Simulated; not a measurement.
## GaSb under changes of volume

One of the cells (24.120 Å³/atom); the others are scaled copies at fixed shape and fractional positions:

```
Sb Ga
1.0
    -2.75343    2.75343    1.59071
     2.75343   -2.75343    1.59071
     2.75343    2.75343   -1.59071
Sb Ga
1 1
Direct
  0.00000 0.00000 0.00000
  0.75000 0.25000 0.50000
```

Measurements of this composition are mostly on another form, of space group No. 216.

- Program: an electronic-structure code
- Functional: r2SCAN
- Potentials or basis: all-electron LAPW, scalar-relativistic
- Cutoff: 228 eV (chosen from the basis error)
- Basis error allowed: 0.001 eV/atom
- k mesh: 10 × 10 × 10
- Occupations: fermi-dirac, width 0.05 eV
- Spin: no spin polarisation

| volume (Å³/atom) | energy over the lowest point (meV/atom) | pressure (GPa) |
| --- | --- | --- |
| 22.672 | 4.89 | 2.2 |
| 23.155 | 0.49 | 0.8 |
| 23.637 | 0.00 | -0.4 |
| 24.120 | 2.96 | -1.5 |
| 24.602 | 8.99 | -2.5 |
| 25.084 | 17.73 | -3.3 |
| 25.567 | ? | ? |

**Question.** What does the run at 25.567 Å³/atom give?

**Answer.** Energy over the lowest point 28.88 meV/atom; pressure -4.1 GPa.

Worked out: A Birch-Murnaghan fit of order 3 (a polynomial in V^(-2/3)) to the other rows has its minimum at 23.46 Å³/atom with B0 = V·E''(V) = 58 GPa and B' = 4.8 at fixed shape and positions, which overstates the stiffness. It gives 28.91 meV/atom at 25.567 Å³/atom, against the run's 28.88, and -dE/dV = -4.1 GPa, against -4.1.

Energies are extrapolated to zero smearing.

Timing: 7 timed runs behind this (r2SCAN single point; inputs of 2 atoms) took 50 to 59 s of wall time each (median 58 s), on one thread of Arm Neoverse V1. Launch command: `dft run input.yaml --threads 1 --pin off --max-ram 3072MiB --backend cpu --events-out ev --progress --plain --runs-dir out`. The hosts were shared, and the program was a development build.
